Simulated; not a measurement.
# HfS2 (P-3m1): a series of runs

Runs on HfS2. Level: PBEsol. Tasks: band structure.

Program: an electronic-structure code. These are calculated values, not measurements. Logs are shortened: lines on timing, memory, paths and dates and some standing lists are left out, and cuts for length are marked.

**The experiment to reproduce.**

“Stress-Tuned Optical Transitions in Layered 1T-MX2 (M=Hf, Zr, Sn; X=S, Se) Crystals”, 2022, pmc:9565717 quotes, for a bulk crystal of HfS2: band gap 1.96 eV (indirect).

From “Stress-Tuned Optical Transitions in Layered 1T-MX2 (M= Hf, Zr, Sn; X= S, Se) Crystals”, 2022, arxiv:2210.12074, for a bulk crystal of HfS2: band gap 1.96 eV (indirect).

How close the calculation comes is told below.

### Step 1. Starting point

It takes space group P-3m1 (No. 164, trigonal). The conventional cell has a = 3.640 Å, b = 3.640 Å, c = 6.056 Å, α = 90.00°, β = 90.00°, γ = 120.00°. Around Hf (site symmetry -3m) lie 6 S at 2.54 Å. S (site symmetry 3m) has 3 Hf at 2.54 Å as nearest neighbours.

The cell is a database's computed one.

### Step 2. Band structure, PBEsol

input.yaml

```yaml
crystal:
  lattice:
    - [3.63966418, 0.0, 0.0]
    - [-1.81983209, 3.1520416411, 0.0]
    - [0.0, 0.0, 6.05556247]
  atoms:
    - { symbol: Hf, position: [0.0, 0.0, 0.0] }
    - { symbol: S, position: [0.3333333333, 0.6666666667, 0.23604795] }
    - { symbol: S, position: [0.6666666667, 0.3333333333, 0.76395205] }
kpoints:
  mp_grid: { grid: [6, 6, 4] }
  band_path:
    path:
      - [0.0, 0.0, 0.0]
      - [0.5, 0.0, 0.0]
      - [0.3333333333, 0.3333333333, 0.0]
      - [0.0, 0.0, 0.0]
      - [0.0, 0.0, 0.5]
      - [0.5, 0.0, 0.5]
      - [0.3333333333, 0.3333333333, 0.5]
      - [0.0, 0.0, 0.5]
    npoints: 10
scf:
  occupations: { method: fermi_dirac, width: 0.05 }
hamiltonian:
  xc: pbesol
  pseudopotentials: { kind: all_electron, lapw: { basis_error: 0.002 } }
output:
  forces: true
  stress: true
  eigenvalues: true
```

Potentials or basis: all-electron LAPW, scalar-relativistic.

Command:

```console
$ dft run input.yaml --threads 2 --pin off --max-ram 8192MiB --backend cpu --events-out ev --progress --plain --runs-dir out
```

Output:

```text
Warning: RAYON_NUM_THREADS=2 ignored (pool sized by the plan → 2); use --threads N
LAPW: plane waves up to 7.831 Å⁻¹, error target 2.0e-3 eV per atom; small_component_spin mean_spin; S in spheres of 1.078 Å, 14 of its electrons in bands, Dirac shells []; Hf in spheres of 1.463 Å, 36 of its electrons in bands, Dirac shells [] (how accurate: hamiltonian.pseudopotentials.lapw.basis_error, Limitations)
Engine: dft, x86_64-unknown-linux-gnu
Pseudopotentials: kind: all_electron
Pseudopotential: Hf, LAPW, valence charge 36, lapw/all_electron/scalar/gaussian/Hf, Koelling and Harmon's equation, gaussian nucleus
Pseudopotential: S, LAPW, valence charge 14, lapw/all_electron/scalar/gaussian/S, Koelling and Harmon's equation, gaussian nucleus
Functional definition: PBEsol
  exchange = pbesol_x
  correlation = pbesol_c
Crystal: 3 atoms, lattice volume = 69.472 Å³
Basis set: ecut = 233.6668719300007 eV, 549 PW (Γ), exchange–correlation at level 2
Bands: 39, of which v1, the nominal top of the filled ones, is band 32 counted from 1 (31 counted from 0)
Symmetry: 12 space group operations
Space group: P-3m1 (ITA 164), of the structure as read, at distance tolerance 4.1e-5 Å
k-points: 24 of 144
Non-local potential: Hf, projectors of the file, none
Non-local potential: S, projectors of the file, none
Initial density: superposition of atomic densities (chi_scale 0.1, normalization cell, long waves kept (reshape's long-wave potential 0.18 eV rms))
Initial wavefunctions: plane waves of lowest kinetic energy (no species holds an atomic orbital)
Functional: x = pbesol(κ = 0.804, μ = 0.12345679012345678), c = pbesol(β = 0.046)
iter 1 solved again at ethr=3.33e-3 eV; its pass at ethr=1.00e-1 eV (dr2=2.13e0 eV) is discarded
SCF iter   1: F=—  HF=-431823.549253 eV  |F-HF|=—  |Δ(HF+E_count)|=         —  Δρ=4.56e-2  dr2=2.13e0  ethr=3.33e-3  ⟨swp⟩=2.1  Hψ=6238  notcnv=0
preconditioner: auto → Resta (q_TF=auto, 2.691 Å⁻¹)  ε∞=3.6  [insulator: Δε(μ)=2.050 eV  Ē_g=16.457 eV  σ=0.050 eV  W_gap=1.00  n_scr=22 (ndim 8)  ℏωp=26.7 eV  f_vac=0.178  D(μ)=0.00/eV (n_scr^D=0)  ε∞_Penn≈3.6]
SCF iter   2: F=—  HF=-431822.789201 eV  |F-HF|=—  |Δ(HF+E_count)|=   7.60e-1  Δρ=1.75e-2  dr2=3.27e-1  ethr=3.33e-3  ⟨swp⟩=3.0  Hψ=2852  notcnv=0
SCF iter   3: F=—  HF=-431822.725613 eV  |F-HF|=—  |Δ(HF+E_count)|=   6.36e-2  Δρ=1.08e-2  dr2=1.08e-1  ethr=5.11e-4  ⟨swp⟩=2.5  Hψ=2823  notcnv=0
SCF iter   4: F=—  HF=-431822.705503 eV  |F-HF|=—  |Δ(HF+E_count)|=         —  Δρ=3.85e-3  dr2=1.24e-2  ethr=1.68e-4  ⟨swp⟩=2.0  Hψ=2805  notcnv=0
the basis was enlarged: its passes take 185.3 KiB over the memory plan, 2 of 2 planned eigensolver slots
SCF iter   5: F=—  HF=-431822.700358 eV  |F-HF|=—  |Δ(HF+E_count)|=   5.15e-3  Δρ=1.29e-3  dr2=1.40e-3  ethr=1.94e-5  ⟨swp⟩=2.0  Hψ=2640  notcnv=0
iter 6 solved again at ethr=1.74e-7 eV; its pass at ethr=2.19e-6 eV (dr2=1.11e-4 eV) is discarded
SCF iter   6: F=—  HF=-431822.701095 eV  |F-HF|=—  |Δ(HF+E_count)|=   7.37e-4  Δρ=3.74e-4  dr2=1.12e-4  ethr=1.74e-7  ⟨swp⟩=2.0  Hψ=4553  notcnv=0
SCF iter   7: F=—  HF=-431822.701277 eV  |F-HF|=—  |Δ(HF+E_count)|=   1.82e-4  Δρ=8.30e-5  dr2=8.78e-6  ethr=1.74e-7  ⟨swp⟩=3.0  Hψ=2768  notcnv=0
SCF iter   8: F=—  HF=-431822.701296 eV  |F-HF|=—  |Δ(HF+E_count)|=   1.87e-5  Δρ=2.32e-5  dr2=5.93e-7  ethr=1.37e-8  ⟨swp⟩=3.0  Hψ=2828  notcnv=0
SCF iter   9: F=-431822.701297 eV  HF=-431822.701297 eV  |F-HF|=7.17e-8  |Δ(HF+E_count)|=   1.62e-6  Δρ=6.58e-6  dr2=4.94e-8  ethr=9.27e-10  ⟨swp⟩=3.0  Hψ=2811  notcnv=0
SCF 1 converged in 9 iterations: F = -431822.701297 eV  dr2 = 4.94e-8
NSCF: frozen V_eff on 71 k-points
SCF converged after 9 iterations
Free energy (F): -431822.701297 eV
Harris-Foulkes:  -431822.701297 eV  (|F-HF|=7.17e-8)
Internal energy: -431822.701296 eV  (E = F + TS)
E sigma→0 (E₀):  -431822.701296 eV
Entropy (-TS):   -0.000002 eV (-0.001 meV/atom)
Fermi energy:    9.485188 eV
--- Per-component energies (eV) ---
  E_band       = -4594.226539
  E_kinetic    = 478086.187898
  E_xc         = -9651.537755
  E_electrostatic = -900257.351440  (all electrons and nuclei)
  E_smearing   = -0.000002  (= −TS)
  E_closure    = 0.000000  (closes the sum)
  E_atoms      = -431801.364834  (free atoms, spherical and without spin; not in F)
  Σ components = -431822.701297   (vs F -431822.701297, Δ=0.00e0)
  Basis errors (estimates in eV, not in F): energy 9.2e-4 per atom: plane waves 8.5e-4 (5.1e-4 summed), levels above the bands 1.5e-66, relativity 5.5e-8, radial functions 7.1e-5, core shells 1.3e-6; eigenvalues (radial functions only) 5.0e-6; not estimated: angular momenta, meshes, grids; target (lapw.basis_error) 2.0e-3; muffin-tin radii S 1.078 Å, Hf 1.463 Å
--- Forces (eV/Å), atoms counted from 1 ---
  atom   1  Hf    -0.00000000     0.00000000     0.00000000
  atom   2  S      0.00000000     0.00000000    -0.01813764
  atom   3  S     -0.00000000    -0.00000000     0.01813764
  max |Σ_I F_I| component: 9.25e-18 eV/Å
--- Stress (GPa, compression-positive) ---
       -1.871686       0.000000       0.000000
        0.000000      -1.871686       0.000000
        0.000000       0.000000      -0.372613
  P = ⅓ Tr σ = -1.3720 GPa (-13.720 kbar)
--- Band table (eV; the first three rows and the last of 24) ---
  k-point 0: bands = ["-195.0450", "-195.0450", "-192.2568", "-192.2559", "-192.2559", "-192.2297", "-192.2297", "-140.0950", "-140.0950", "-140.0950", "-140.0950", "-140.0932", "-140.0932", "-52.9872", "-21.6798", "-21.5643", "-21.5643", "-4.0772", "-3.1307", "-2.9663", "-2.9462", "-2.9462", "-2.9389", "-2.9389", "-2.9239", "-2.2108", "4.3250", "6.1522", "6.1522", "8.8781", "8.9114", "8.9114", "10.8736", "10.8736", "11.5508", "14.2627", "14.4776", "14.4776", "14.6746"]
  k-point 1: bands = ["-195.0450", "-195.0450", "-192.2568", "-192.2559", "-192.2559", "-192.2297", "-192.2297", "-140.0950", "-140.0950", "-140.0950", "-140.0950", "-140.0932", "-140.0932", "-52.9872", "-21.6799", "-21.5643", "-21.5643", "-4.0034", "-3.1526", "-2.9663", "-2.9463", "-2.9463", "-2.9389", "-2.9389", "-2.9239", "-2.3254", "4.7048", "6.1650", "6.1650", "8.1151", "8.8659", "8.8659", "10.8584", "10.8584", "11.7228", "14.6316", "14.6316", "14.7797", "15.0800"]
  k-point 2: bands = ["-195.0450", "-195.0450", "-192.2568", "-192.2559", "-192.2559", "-192.2297", "-192.2297", "-140.0950", "-140.0950", "-140.0950", "-140.0950", "-140.0932", "-140.0932", "-52.9872", "-21.6799", "-21.5643", "-21.5643", "-3.9154", "-3.1866", "-2.9663", "-2.9463", "-2.9463", "-2.9389", "-2.9389", "-2.9239", "-2.4394", "5.2376", "6.1781", "6.1781", "7.3056", "8.8212", "8.8212", "10.8430", "10.8430", "11.8027", "14.7984", "14.7984", "14.9968", "16.1781"]
  k-point 23: bands = ["-195.0450", "-195.0450", "-192.2568", "-192.2559", "-192.2559", "-192.2297", "-192.2297", "-140.0950", "-140.0950", "-140.0950", "-140.0950", "-140.0932", "-140.0932", "-52.9801", "-21.6978", "-21.6978", "-21.6373", "-3.0389", "-3.0389", "-2.9550", "-2.9498", "-2.9469", "-2.9469", "-2.9291", "-2.4011", "-2.4011", "5.1840", "5.2820", "5.2820", "6.8742", "7.1606", "7.1606", "11.6325", "12.3137", "12.3137", "15.1075", "15.1075", "17.1097", "17.5251"]
```

Wall time 13 s (2 threads of Intel Xeon Platinum 8259CL at 2.50GHz (Skylake/Cascade Lake), shared host); peak memory 0.36 GiB.

Results:

- Free energy: -431822.7013 eV
- Pressure: -1.4 GPa
- Largest force: 0.018 eV/Å
- Band gap on the k mesh: 1.11 eV, indirect (least direct gap 1.89 eV)
- Band gap along the path: 1.08 eV, indirect (least direct gap 1.90 eV)

Forces in eV/Å, atoms in the order of the input:
```
Hf   0.000  0.000  0.000
S    0.000  0.000 -0.018
S    0.000  0.000  0.018
```

Stress tensor (GPa, compression positive):
```
-1.87  0.00  0.00
 0.00 -1.87  0.00
 0.00  0.00 -0.37
```

Levels at the corners of the path, in eV from the valence-band top:
| point | band 28 | band 29 | band 30 | band 31 | band 32 | band 33 | band 34 | band 35 | band 36 | band 37 |
| --- | --- | --- | --- | --- | --- | --- | --- | --- | --- | --- |
| Γ | -2.79 | -2.79 | -0.06 | -0.03 | -0.03 | 1.93 | 1.93 | 2.61 | 5.32 | 5.54 |
| M | -2.89 | -2.47 | -2.44 | -1.78 | -1.25 | 1.23 | 3.98 | 3.98 | 6.25 | 6.43 |
| K | -3.51 | -3.51 | -2.06 | -2.06 | -1.65 | 2.52 | 3.67 | 3.67 | 5.65 | 5.65 |
| Γ | -2.79 | -2.79 | -0.06 | -0.03 | -0.03 | 1.93 | 1.93 | 2.61 | 5.32 | 5.54 |
| A | -2.76 | -2.76 | -1.64 | -0.12 | -0.12 | 1.90 | 1.90 | 2.86 | 5.86 | 5.86 |
| L | -3.37 | -2.58 | -2.32 | -1.07 | -0.92 | 1.08 | 3.97 | 4.02 | 5.69 | 5.99 |
| H | -3.66 | -3.66 | -2.07 | -1.78 | -1.78 | 2.69 | 3.37 | 3.37 | 6.17 | 6.17 |
| A | -2.76 | -2.76 | -1.64 | -0.12 | -0.12 | 1.90 | 1.90 | 2.86 | 5.86 | 5.86 |

Caveat: spin-orbit coupling is left out, which moves the levels of the heavy elements; this functional lacks dispersion, which binds the layers, so the pressure and a relaxed spacing across them are unreliable.

### Step 3. Band structure, PBEsol, spin-orbit coupling, no magnetisation

input.yaml, as its differences from that of step 2:

```diff
@@ -27,2 +27,5 @@
   pseudopotentials: { kind: all_electron, lapw: { basis_error: 0.002 } }
+magnetization:
+  noncollinear: true
+  spin_orbit: true
 output:
```

Potentials or basis: all-electron LAPW, relativistic spinors.

Command:

```console
$ dft run input.yaml --threads 2 --pin off --max-ram 8192MiB --backend cpu --events-out ev --progress --plain --runs-dir out
```

It took 86 s on 2 threads of Intel Xeon Platinum 8259CL at 2.50GHz (Skylake/Cascade Lake), shared host; peak memory 0.67 GiB.

It converged, with:

| Quantity | Value |
| --- | --- |
| Free energy | -432353.3970 eV |
| Pressure | -1.5 GPa |
| Largest force | 0.031 eV/Å |
| Band gap on the k mesh | 1.05 eV, indirect (least direct gap 1.86 eV) |
| Band gap along the path | 1.05 eV, indirect (least direct gap 1.86 eV) |

Forces on the atoms (eV/Å):
```
Hf   0.000  0.000  0.000
S    0.000  0.000 -0.031
S    0.000  0.000  0.031
```

Stress tensor (GPa, compression positive):
```
-2.03  0.00  0.00
 0.00 -2.03  0.00
 0.00  0.00 -0.46
```

Levels at the corners of the path, in eV from the valence-band top:
```csv
point,band 60,band 61,band 62,band 63,band 64,band 65,band 66,band 67,band 68,band 69
Γ,-0.20,-0.05,-0.05,0.00,0.00,1.86,1.86,1.91,1.91,2.62
M,-2.47,-1.84,-1.84,-1.27,-1.27,1.20,1.20,3.81,3.81,4.09
K,-2.14,-2.08,-2.08,-1.68,-1.68,2.48,2.48,3.51,3.51,3.77
Γ,-0.20,-0.05,-0.05,0.00,0.00,1.86,1.86,1.91,1.91,2.62
A,-1.68,-0.23,-0.23,-0.09,-0.09,1.85,1.85,1.87,1.87,2.86
L,-2.35,-1.18,-1.18,-0.89,-0.89,1.05,1.05,3.83,3.83,4.10
H,-2.10,-1.82,-1.82,-1.82,-1.82,2.64,2.64,3.23,3.23,3.46
A,-1.68,-0.23,-0.23,-0.09,-0.09,1.85,1.85,1.87,1.87,2.86
```

Caveat: this functional lacks dispersion, which binds the layers, so the pressure and a relaxed spacing across them are unreliable.

### Step 4. Band structure, PBEsol

input.yaml, as its differences from that of step 3:

```diff
@@ -10,3 +10,3 @@
 kpoints:
-  mp_grid: { grid: [6, 6, 4] }
+  mp_grid: { grid: [8, 8, 5] }
   band_path:
@@ -21,3 +21,3 @@
       - [0.0, 0.0, 0.5]
-    npoints: 10
+    npoints: 6
 scf:
@@ -27,5 +27,2 @@
   pseudopotentials: { kind: all_electron, lapw: { basis_error: 0.002 } }
-magnetization:
-  noncollinear: true
-  spin_orbit: true
 output:
```

Potentials or basis: all-electron LAPW, scalar-relativistic.

Command:

```console
$ dft run input.yaml --threads 2 --pin off --max-ram 8192MiB --backend cpu --events-out ev --progress --plain --runs-dir out
```

Output:

```text
Warning: RAYON_NUM_THREADS=2 ignored (pool sized by the plan → 2); use --threads N
LAPW: plane waves up to 7.831 Å⁻¹, error target 2.0e-3 eV per atom; small_component_spin mean_spin; S in spheres of 1.078 Å, 14 of its electrons in bands, Dirac shells []; Hf in spheres of 1.463 Å, 36 of its electrons in bands, Dirac shells [] (how accurate: hamiltonian.pseudopotentials.lapw.basis_error, Limitations)
[... 62 lines left out ...]
  k-point 1: bands = ["-195.0537", "-195.0537", "-192.2503", "-192.2496", "-192.2496", "-192.2235", "-192.2235", "-140.1042", "-140.1042", "-140.1042", "-140.1042", "-140.1013", "-140.1013", "-52.9806", "-21.6723", "-21.5588", "-21.5588", "-4.0309", "-3.1412", "-2.9600", "-2.9399", "-2.9399", "-2.9322", "-2.9322", "-2.9181", "-2.2917", "4.5760", "6.1596", "6.1596", "8.3425", "8.8760", "8.8760", "10.8659", "10.8659", "11.6869", "14.5826", "14.5826", "14.6731", "14.8784"]
  k-point 2: bands = ["-195.0537", "-195.0537", "-192.2503", "-192.2496", "-192.2496", "-192.2235", "-192.2235", "-140.1042", "-140.1042", "-140.1042", "-140.1042", "-140.1013", "-140.1013", "-52.9806", "-21.6723", "-21.5588", "-21.5588", "-3.9372", "-3.1758", "-2.9600", "-2.9399", "-2.9399", "-2.9322", "-2.9322", "-2.9181", "-2.4186", "5.1119", "6.1741", "6.1741", "7.4746", "8.8258", "8.8258", "10.8487", "10.8487", "11.7941", "14.7653", "14.7653", "14.9568", "15.8838"]
  k-point 39: bands = ["-195.0537", "-195.0537", "-192.2503", "-192.2496", "-192.2496", "-192.2235", "-192.2235", "-140.1042", "-140.1042", "-140.1042", "-140.1042", "-140.1013", "-140.1013", "-52.9736", "-21.7162", "-21.6636", "-21.6304", "-3.0515", "-3.0182", "-2.9486", "-2.9439", "-2.9419", "-2.9380", "-2.9232", "-2.5229", "-2.3150", "4.7344", "5.3440", "5.8050", "6.7398", "7.0698", "7.3986", "11.3603", "12.3619", "12.5935", "14.5892", "15.5482", "16.5661", "17.0611"]
```

Wall time 26 s (2 threads of Intel Xeon at 2.50GHz (Skylake/Cascade Lake), shared host); peak memory 0.4 GiB.

Results:

```yaml
Free_energy: -431822.7110 eV
Pressure: -1.4 GPa
Largest_force: 0.011 eV/Å
Band_gap_on_the_k_mesh: 1.11 eV, indirect (least direct gap 1.84 eV)
Band_gap_along_the_path: 1.09 eV, indirect (least direct gap 1.90 eV)
```

Forces on the atoms (eV/Å):
```
Hf   0.000  0.000  0.000
S    0.000  0.000 -0.011
S    0.000  0.000  0.011
```

Levels at the corners of the path, in eV from the valence-band top:
| point | band 30 | band 31 | band 32 | band 33 | band 34 | band 35 |
| --- | --- | --- | --- | --- | --- | --- |
| Γ | -0.06 | -0.02 | -0.02 | 1.94 | 1.94 | 2.62 |
| M | -2.43 | -1.77 | -1.24 | 1.24 | 3.99 | 4.00 |
| K | -2.05 | -2.05 | -1.65 | 2.53 | 3.69 | 3.69 |
| Γ | -0.06 | -0.02 | -0.02 | 1.94 | 1.94 | 2.62 |
| A | -1.63 | -0.12 | -0.12 | 1.91 | 1.91 | 2.87 |
| L | -2.31 | -1.06 | -0.91 | 1.09 | 3.99 | 4.03 |
| H | -2.06 | -1.77 | -1.77 | 2.70 | 3.38 | 3.38 |
| A | -1.63 | -0.12 | -0.12 | 1.91 | 1.91 | 2.87 |

Caveat: spin-orbit coupling is left out, which moves the levels of the heavy elements; this functional lacks dispersion, which binds the layers, so the pressure and a relaxed spacing across them are unreliable.

### Step 5. Band structure, PBEsol

input.yaml, as its differences from that of step 4:

```diff
@@ -26,3 +26,6 @@
   xc: pbesol
-  pseudopotentials: { kind: all_electron, lapw: { basis_error: 0.002 } }
+  pseudopotentials:
+    kind: all_electron
+    lapw: { basis_error: 0.002 }
+    relativity: none
 output:
```

Potentials or basis: all-electron LAPW, non-relativistic.

Command:

```console
$ dft run input.yaml --threads 2 --pin off --max-ram 8192MiB --backend cpu --events-out ev --progress --plain --runs-dir out
```

Run time: 28 s. Hardware: 2 threads of Intel Xeon at 2.50GHz (Skylake/Cascade Lake), shared host; peak memory 0.41 GiB.

It converged, with:

```
Free energy             : -411338.2596 eV
Pressure                : 1.4 GPa
Largest force           : 0.334 eV/Å
Band gap on the k mesh  : 0.94 eV, indirect (least direct gap 1.57 eV)
Band gap along the path : 0.91 eV, indirect (least direct gap 1.57 eV)
```

Forces in eV/Å, atoms in the order of the input:
```
Hf   0.000  0.000  0.000
S    0.000  0.000  0.334
S    0.000  0.000 -0.334
```

Stress tensor (GPa, compression positive):
```
1.26 0.00 0.00
0.00 1.26 0.00
0.00 0.00 1.77
```

Levels at the corners of the path, in eV from the valence-band top:
```csv
point,band 31,band 32,band 33,band 34,band 35,band 36,band 37,band 38,band 39,band 40
Γ,-2.92,-2.92,-0.08,0.00,0.00,1.57,1.57,2.45,5.27,5.27
M,-2.65,-2.59,-2.53,-1.68,-1.11,1.13,3.48,3.81,6.08,6.33
K,-3.46,-3.36,-2.06,-2.06,-1.45,2.28,3.35,3.35,5.32,5.32
Γ,-2.92,-2.92,-0.08,0.00,0.00,1.57,1.57,2.45,5.27,5.27
A,-2.90,-2.90,-1.64,-0.09,-0.09,1.54,1.54,2.88,5.58,5.58
L,-3.14,-2.70,-2.37,-0.92,-0.81,0.91,3.47,3.81,5.65,5.80
H,-3.56,-3.08,-1.88,-1.85,-1.85,2.38,3.04,3.04,5.86,5.86
A,-2.90,-2.90,-1.64,-0.09,-0.09,1.54,1.54,2.88,5.58,5.58
```

Caveat: relativity is left out, which matters for the heavier elements; spin-orbit coupling is left out, which moves the levels of the heavy elements; this functional lacks dispersion, which binds the layers, so the pressure and a relaxed spacing across them are unreliable.

### Step 6. Band structure, PBEsol

input.yaml, as its differences from that of step 5:

```diff
@@ -26,6 +26,3 @@
   xc: pbesol
-  pseudopotentials:
-    kind: all_electron
-    lapw: { basis_error: 0.002 }
-    relativity: none
+  pseudopotentials: { kind: all_electron, datasets: crystal }
 output:
```

Potentials or basis: all-electron PAW datasets made for the crystal.

Command:

```console
$ dft run input.yaml --threads 2 --pin off --max-ram 8192MiB --backend cpu --events-out ev --progress --plain --runs-dir out
```

Run time: 28 s. Hardware: 2 threads of Intel Xeon at 2.50GHz (Skylake/Cascade Lake), shared host; peak memory 0.65 GiB.

The run converged. Its results:

```
Free energy             : -431822.7131 eV
Pressure                : -1.4 GPa
Largest force           : 0.010 eV/Å
Band gap on the k mesh  : 1.11 eV, indirect (least direct gap 1.84 eV)
Band gap along the path : 1.09 eV, indirect (least direct gap 1.90 eV)
```

Forces in eV/Å, atoms in the order of the input:
```
Hf   0.000  0.000  0.000
S    0.000  0.000 -0.010
S    0.000  0.000  0.010
```

Stress tensor (GPa, compression positive):
```
-2.00  0.00  0.00
 0.00 -2.00  0.00
 0.00  0.00 -0.32
```

Levels at the corners of the path, in eV from the valence-band top:
```csv
point,band 16,band 17,band 18,band 19,band 20,band 21,band 22,band 23
Γ,-2.78,-0.06,-0.03,-0.03,1.94,1.94,2.62,5.33
M,-2.47,-2.43,-1.77,-1.24,1.24,3.99,4.00,6.27
K,-3.50,-2.05,-2.05,-1.65,2.53,3.68,3.68,5.66
Γ,-2.78,-0.06,-0.03,-0.03,1.94,1.94,2.62,5.33
A,-2.76,-1.63,-0.12,-0.12,1.91,1.91,2.87,5.87
L,-2.57,-2.31,-1.06,-0.91,1.09,3.99,4.03,5.70
H,-3.65,-2.06,-1.77,-1.77,2.70,3.38,3.38,6.18
A,-2.76,-1.63,-0.12,-0.12,1.91,1.91,2.87,5.87
```

Caveat: spin-orbit coupling is left out, which moves the levels of the heavy elements; this functional lacks dispersion, which binds the layers, so the pressure and a relaxed spacing across them are unreliable.

[end of part 1 of 2]
